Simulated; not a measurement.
Debugging the levels without and with spin-orbit coupling of AgBr, space group Fm-3m (unnamed code's Python interface).

The script, `run_soc.py`:
```python
import dft as az

SETTINGS = {
    "xc": "lda",
    "cutoff": 450,
    "scf_tol": 1e-07,
    "occupations": "fixed",
}


def main() -> None:
    lattice = az.Lattice.of(
        (0.0, 2.87015, 2.87015),
        (2.87015, 0.0, 2.87015),
        (2.87015, 2.87015, 0.0),
    )
    sites = [
        ("Ag", (0.0, 0.0, 0.0)),
        ("Br", (0.5, 0.5, 0.5)),
    ]
    structure = az.Crystal(lattice=lattice)
    for symbol, position in sites:
        structure = structure.atom(symbol, position)

    setup = (
        structure.calculation()
        .functional(SETTINGS["xc"])
        .basis(SETTINGS["cutoff"])
        .scf(tolerance=SETTINGS["scf_tol"])
        .occupations(SETTINGS["occupations"])
        .band_table()
    )
    for label, variant in (("scalar-relativistic", setup), ("spin-orbit", setup.spin(soc=True))):
        r = variant.run(threads=1, pin="off").report
        zero = r["band_edges_ev"][0] if r.get("band_edges_ev") else r["fermi_energy_ev"]
        near = [round(e - zero, 3) for e in r["eigenvalues_ev"][0] if abs(e - zero) < 4]
        print(label)
        print("  band edges (eV):", [round(e, 3) for e in r.get("band_edges_ev") or []] or "none reported")
        print("  levels at k =", r["kpoints_frac"][0], "within 4 eV of the zero:", near)


if __name__ == "__main__":
    main()
```

```console
$ python run_soc.py
Traceback (most recent call last):
  File "run_soc.py", line 43, in <module>
    main()
    ~~~~^^
  File "run_soc.py", line 34, in main
    r = variant.run(threads=1, pin="off").report
        ~~~~~~~~~~~^^^^^^^^^^^^^^^^^^^^^^
  ...
dft.errors.InputError: no k-points: add .kpoints(mesh), or .kpoints with spacing=, density= or length=, or points= for k-points listed one by one  [kpoints.mp_grid]
$ echo $?
1
```
(Library frames cut from the traceback.)

Why does it end like this?

The fault: the k-points aren't stated. The correction:

```diff
--- before
+++ after
@@ -6,2 +6,3 @@
     "scf_tol": 1e-07,
+    "mesh": (6, 6, 6),
     "occupations": "fixed",
@@ -29,2 +30,3 @@
         .scf(tolerance=SETTINGS["scf_tol"])
+        .kpoints(*SETTINGS["mesh"])
         .occupations(SETTINGS["occupations"])
```

The mended script runs so:

`python run_soc.py` gives:
```text
scalar-relativistic
  band edges (eV): [7.88, 8.256]
  levels at k = [0.0, 0.0, 0.0] within 4 eV of the zero: [-2.856, -2.856, -2.855, -2.855, -2.855, -1.932, -1.932, -1.932, 0.376]
spin-orbit
  band edges (eV): [7.97, 8.259]
  levels at k = [0.0, 0.0, 0.0] within 4 eV of the zero: [-3.267, -3.267, -3.267, -3.267, -2.733, -2.733, -2.733, -2.733, -2.733, -2.733, -2.406, -2.406, -1.837, -1.837, -1.837, -1.837, 0.288, 0.288]
```

What to keep in mind:
- Of the deposited cell: the entry's cell lengths or inner coordinates differ somewhat from later room-temperature determinations.
- The starting cell is as deposited in a crystallographic database; the results hold for this polymorph, which needn't be the stable one.
- Levels are Kohn-Sham eigenvalues on this mesh.
- With spin-orbit coupling each level holds one electron and, with inversion or at time-reversal points, comes in pairs; a window in energy can cut a split set.
- Timing: 3.3 s on 1 thread of Intel(R) Xeon(R) Platinum 8488C (Sapphire Rapids), with other jobs on the host, peak memory 0.49 GiB.

(Lines on the test bed's own set-up are left out of the output.)
